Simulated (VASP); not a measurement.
# CaS (Oldhamite) (Fm-3m) in VASP: further runs

One crystal, CaS (Oldhamite), is run at these levels: r2SCAN, TB-mBJ, LDA, PBEsol; tasks: band structure.

All numbers are computed with VASP 6.6.1; they aren't measurements. Logs are shortened: lines on timing, memory, paths and dates and some standing lists are left out, and cuts for length are marked.

## Step 1: The crystal as given

It takes space group Fm-3m (No. 225, cubic). The conventional cell has a = 5.686 Å, b = 5.686 Å, c = 5.686 Å, α = 90.00°, β = 90.00°, γ = 90.00°. Ca (site symmetry m-3m) is surrounded by 6 S at 2.84 Å. S (site symmetry m-3m) is surrounded by 6 Ca at 2.84 Å.

## Step 2: Band structure, r2SCAN

File INCAR:

```
SYSTEM = CaS
PREC = Accurate
ENCUT = 520
EDIFF = 1E-6
ISMEAR = 0
SIGMA = 0.02
LREAL = .FALSE.
LASPH = .TRUE.
NELM = 80
ALGO = Normal
ISIF = 2
LWAVE = .FALSE.
LCHARG = .FALSE.
METAGGA = R2SCAN
LMIXTAU = .TRUE.
```

File KPOINTS:

```
Automatic mesh
0
G
  8 8 8
  0 0 0
```

File POSCAR:

```
CaS
1.0
    0.0000000000      2.8430000000      2.8430000000
    2.8430000000      0.0000000000      2.8430000000
    2.8430000000      2.8430000000      0.0000000000
Ca S
1 1
Direct
    0.0000000000      0.0000000000      0.0000000000
    0.5000000000      0.5000000000      0.5000000000
```

File KPOINTS_OPT:

```
path GXWKGLUWLK,UX
15
line-mode
reciprocal
 0.0000000000  0.0000000000  0.0000000000  G
 0.5000000000  0.0000000000  0.5000000000  X

 0.5000000000  0.0000000000  0.5000000000  X
 0.5000000000  0.2500000000  0.7500000000  W

 0.5000000000  0.2500000000  0.7500000000  W
 0.3750000000  0.3750000000  0.7500000000  K

 0.3750000000  0.3750000000  0.7500000000  K
 0.0000000000  0.0000000000  0.0000000000  G

 0.0000000000  0.0000000000  0.0000000000  G
 0.5000000000  0.5000000000  0.5000000000  L

 0.5000000000  0.5000000000  0.5000000000  L
 0.6250000000  0.2500000000  0.6250000000  U

 0.6250000000  0.2500000000  0.6250000000  U
 0.5000000000  0.2500000000  0.7500000000  W

 0.5000000000  0.2500000000  0.7500000000  W
 0.5000000000  0.5000000000  0.5000000000  L

 0.5000000000  0.5000000000  0.5000000000  L
 0.3750000000  0.3750000000  0.7500000000  K

 0.6250000000  0.2500000000  0.6250000000  U
 0.5000000000  0.0000000000  0.5000000000  X
```

Potentials or basis: VASP PAW PBE potentials, release 64 (Ca_sv, S).

Command:

```
$ cat potpaw_PBE.64/Ca_sv/POTCAR potpaw_PBE.64/S/POTCAR > POTCAR
$ mpirun -np 1 vasp_std > vasp.out
```

OUTCAR:

```text
SYSTEM = CaS
   PREC = Accurate
   ENCUT = 520
   EDIFF = 1E-6
   ISMEAR = 0
   LREAL = .FALSE.
   LASPH = .TRUE.
   NELM = 80
   ISIF = 2
   METAGGA = R2SCAN

 ion  position               nearest neighbor table
   1  0.000  0.000  0.000-   2 2.84   2 2.84   2 2.84   2 2.84   2 2.84   2 2.84
   2  0.500  0.500  0.500-   1 2.84   1 2.84   1 2.84   1 2.84   1 2.84   1 2.84

  LATTYP: Found a face centered cubic cell.
 ALAT       =     5.6860000000

  Lattice vectors:

 A1 = (   0.0000000000,   2.8430000000,   2.8430000000)
 A2 = (   2.8430000000,   0.0000000000,   2.8430000000)
 A3 = (   2.8430000000,   2.8430000000,   0.0000000000)

Analysis of symmetry for initial positions (statically):
=====================================================================
 Subroutine PRICEL returns:
 Original cell was already a primitive cell.

 Routine SETGRP: Setting up the symmetry group for a
 face centered cubic supercell.

 Subroutine GETGRP returns: Found 48 space group operations
 (whereof 48 operations were pure point group operations)
 out of a pool of 48 trial point group operations.

The static configuration has the point symmetry O_h .

Analysis of symmetry for dynamics (positions and initial velocities):
=====================================================================
 Subroutine PRICEL returns:
 Original cell was already a primitive cell.

 Routine SETGRP: Setting up the symmetry group for a
 face centered cubic supercell.

 Subroutine GETGRP returns: Found 48 space group operations
 (whereof 48 operations were pure point group operations)
 out of a pool of 48 trial point group operations.

The dynamic configuration has the point symmetry O_h .

 Subroutine INISYM returns: Found 48 space group operations
 (whereof 48 operations are pure point group operations),
 and found     1 'primitive' translations

----------------------------------------------------------------------------------------

                                     Primitive cell

  volume of cell :      45.9579

  direct lattice vectors                    reciprocal lattice vectors
     0.000000000  2.843000000  2.843000000    -0.175870559  0.175870559  0.175870559
     2.843000000  0.000000000  2.843000000     0.175870559 -0.175870559  0.175870559
     2.843000000  2.843000000  0.000000000     0.175870559  0.175870559 -0.175870559

  length of vectors
     4.020609158  4.020609158  4.020609158     0.304616744  0.304616744  0.304616744

  position of ions in fractional coordinates (direct lattice)
     0.000000000  0.000000000  0.000000000
     0.500000000  0.500000000  0.500000000

  ion indices of the primitive-cell ions
[... 83 lines left out ...]
   POTIM  = 0.5000    time-step for ionic-motion
   TEBEG  =    0.0;   TEEND  =   0.0 temperature during run
   PSTRESS=    0.0 pullay stress
   NELECT =      16.0000    total number of electrons
   NUPDOWN=      -1.0000    fix difference up-down
   EMIN   =  10.00;   EMAX   =-10.00  energy-range for DOS
   EFERMI =   0.00;   METHOD = LEGACY
   ISMEAR =     0;   SIGMA  =   0.02  broadening in eV -4-tet -1-fermi 0-gaus
   EFERMI_NEDOS =   21; number of points for ismear=-14 and -15
   IALGO  =     38    algorithm
   IMIX   =      4    mixing-type and parameters
     AMIX     =   0.40;   BMIX     =  1.00
     AMIX_MAG =   1.60;   BMIX_MAG =  1.00
  volume/ion in A,a.u.               =      22.98       155.07
  Fermi-wavevector in a.u.,A,eV,Ry     =   1.151670  2.176340 18.045996  1.326343
  Thomas-Fermi vector in A             =   2.288326
   LORBIT       =      0    0 simple, 1 ext, 2 COOP (PROOUT), +10 PAW based schemes
   METAGGA = R2SCAN    functional components
   LHFCALC =     F    Hartree Fock is set to
   AEXX    =    0.0000 exact exchange contribution
   IVDW    =     0    specifies the selected vdW correction
   LEPSILON=     F    determine dielectric tensor
   LRPA    =     F    only Hartree local field effects (RPA)
 non-spin polarized calculation
 Gauss-broadening in eV      SIGMA  =   0.02
  energy-cutoff  :      520.00
  volume of cell :       45.96
 maximum number of plane-waves:      1254
 NGX is ok and might be reduce to    30
   NGX = 15   NGY = 15   NGZ = 15

 number of electron      16.0000004 magnetization

 Free energy of the ion-electron system (eV)
  ---------------------------------------------------
  ext. energy  EPLUGINS =         0.00000000
  ---------------------------------------------------
  free energy    TOTEN  =       -19.94086168 eV

  energy without entropy =      -19.94086168  energy(sigma->0) =      -19.94086168

 E-fermi :   2.7187     XC(G=0):  -9.8043

 val. band max:        2.5217333302   @ k =   0.0000   0.0000   0.0000
 cond. band min:       5.3138686159   @ k =   0.5000   0.5000   0.0000
 fundamental gap:      2.7921352857
 Fermi energy:         2.7187448699

 k-point     1 :       0.0000    0.0000    0.0000
  band No.  band energies     occupation
      1     -38.1808      2.00000
      2     -18.2816      2.00000
      3     -18.2816      2.00000
      4     -18.2815      2.00000
      5      -9.2889      2.00000
      6       2.5217      2.00000
      7       2.5217      2.00000
      8       2.5217      2.00000
      9       7.1934      0.00000
     10       7.1934      0.00000
     11       7.1934      0.00000
     12       7.4786      0.00000
[... 331 lines left out ...]
 k-point    24 :      -0.3750    0.2500    0.1250
  band No.  band energies     occupation
      1     -38.1674      2.00000
      2     -18.4230      2.00000
      3     -18.3314      2.00000
      4     -18.3076      2.00000
      5      -8.4838      2.00000
      6      -0.1315      2.00000
      7       1.0077      2.00000
      8       1.3392      2.00000
      9       8.0651      0.00000
     10       8.4037      0.00000
     11       9.6033      0.00000
     12       9.9543      0.00000

 [... further k-points ...]
[... 5 lines left out ...]
  --------------------------------------------------------------------------------------
  -------------------------------------------------------------------------------------
  Total        0.1773003      0.1773003      0.1773003      0.0000000      0.0000000      0.0000000
  in kB        6.1810097      6.1810097      6.1810097      0.0000000      0.0000000      0.0000000
  external PRESSURE =       6.1810097 kB  Pullay stress =       0.0000000 kB

 VOLUME and BASIS-vectors are now :
 -----------------------------------------------------------------------------
  energy-cutoff  :      520.00
  volume of cell :       45.96
      direct lattice vectors                 reciprocal lattice vectors
     0.000000000  2.843000000  2.843000000    -0.175870559  0.175870559  0.175870559
     2.843000000  0.000000000  2.843000000     0.175870559 -0.175870559  0.175870559
     2.843000000  2.843000000  0.000000000     0.175870559  0.175870559 -0.175870559

 POSITION                                       TOTAL-FORCE (eV/Angst)
 -----------------------------------------------------------------------------------
      0.00000      0.00000      0.00000        -0.000000      0.000000     -0.000000
      2.84300      2.84300      2.84300         0.000000     -0.000000      0.000000
 -----------------------------------------------------------------------------------
    total drift:                               -0.000000      0.000000      0.000000

  FREE ENERGIE OF THE ION-ELECTRON SYSTEM (eV)
  ---------------------------------------------------
  free  energy   TOTEN  =       -19.9408616781 eV

  energy  without entropy=      -19.9408616781  energy(sigma->0) =      -19.94086168
```

Wall time 1.9 min (1 thread of Intel Xeon 6975P-C (Granite Rapids), shared host); peak memory 0.17 GiB.

Results:

```yaml
Free_energy: -19.9409 eV
Pressure: 0.6 GPa
Band_gap_on_the_k_mesh: 2.79 eV, indirect (least direct gap 3.62 eV)
Band_gap_along_the_path: 2.79 eV, indirect (least direct gap 3.62 eV)
```

Levels at the corners of the path, in eV from the valence-band top:
| point | band 4 | band 5 | band 6 | band 7 | band 8 | band 9 | band 10 | band 11 | band 12 |
| --- | --- | --- | --- | --- | --- | --- | --- | --- | --- |
| Γ | -20.80 | -11.81 | 0.00 | 0.00 | 0.00 | 4.67 | 4.67 | 4.67 | 4.96 |
| X | -20.85 | -11.17 | -2.32 | -0.83 | -0.83 | 2.79 | 6.19 | 6.82 | 7.45 |
| X | -20.85 | -11.17 | -2.32 | -0.83 | -0.83 | 2.79 | 6.19 | 6.80 | 7.44 |
| W | -20.86 | -11.04 | -1.81 | -1.81 | -1.56 | 5.36 | 5.36 | 6.66 | 7.10 |
| W | -20.86 | -11.04 | -1.81 | -1.81 | -1.56 | 5.36 | 5.36 | 6.66 | 7.12 |
| K | -20.84 | -11.06 | -2.07 | -1.88 | -1.04 | 4.17 | 6.93 | 7.06 | 7.11 |
| K | -20.84 | -11.06 | -2.07 | -1.88 | -1.04 | 4.17 | 6.93 | 7.07 | 7.11 |
| Γ | -20.80 | -11.81 | 0.00 | 0.00 | 0.00 | 4.67 | 4.67 | 4.67 | 4.96 |
| Γ | -20.80 | -11.81 | 0.00 | 0.00 | 0.00 | 4.67 | 4.67 | 4.67 | 4.96 |
| L | -20.82 | -10.97 | -3.12 | -1.17 | -1.17 | 5.80 | 6.70 | 6.83 | 6.83 |
| L | -20.82 | -10.97 | -3.12 | -1.17 | -1.17 | 5.80 | 6.70 | 6.83 | 6.83 |
| U | -20.84 | -11.06 | -2.07 | -1.88 | -1.04 | 4.17 | 6.93 | 7.07 | 7.14 |
| U | -20.84 | -11.06 | -2.07 | -1.88 | -1.04 | 4.17 | 6.94 | 7.08 | 7.19 |
| W | -20.86 | -11.04 | -1.81 | -1.81 | -1.56 | 5.36 | 5.36 | 6.66 | 7.10 |
| W | -20.86 | -11.04 | -1.81 | -1.81 | -1.56 | 5.36 | 5.36 | 6.66 | 7.10 |
| L | -20.82 | -10.97 | -3.12 | -1.17 | -1.17 | 5.80 | 6.70 | 6.83 | 6.83 |
| L | -20.82 | -10.97 | -3.12 | -1.17 | -1.17 | 5.80 | 6.70 | 6.83 | 6.83 |
| K | -20.84 | -11.06 | -2.07 | -1.88 | -1.04 | 4.17 | 6.93 | 7.06 | 7.15 |
| U | -20.84 | -11.06 | -2.07 | -1.88 | -1.04 | 4.17 | 6.93 | 7.07 | 7.11 |
| X | -20.85 | -11.17 | -2.32 | -0.83 | -0.83 | 2.79 | 6.19 | 6.80 | 7.44 |

Caveat: the PAW data sets were made with another functional, which shifts forces and pressure a little.

[end of part 1 of 2]
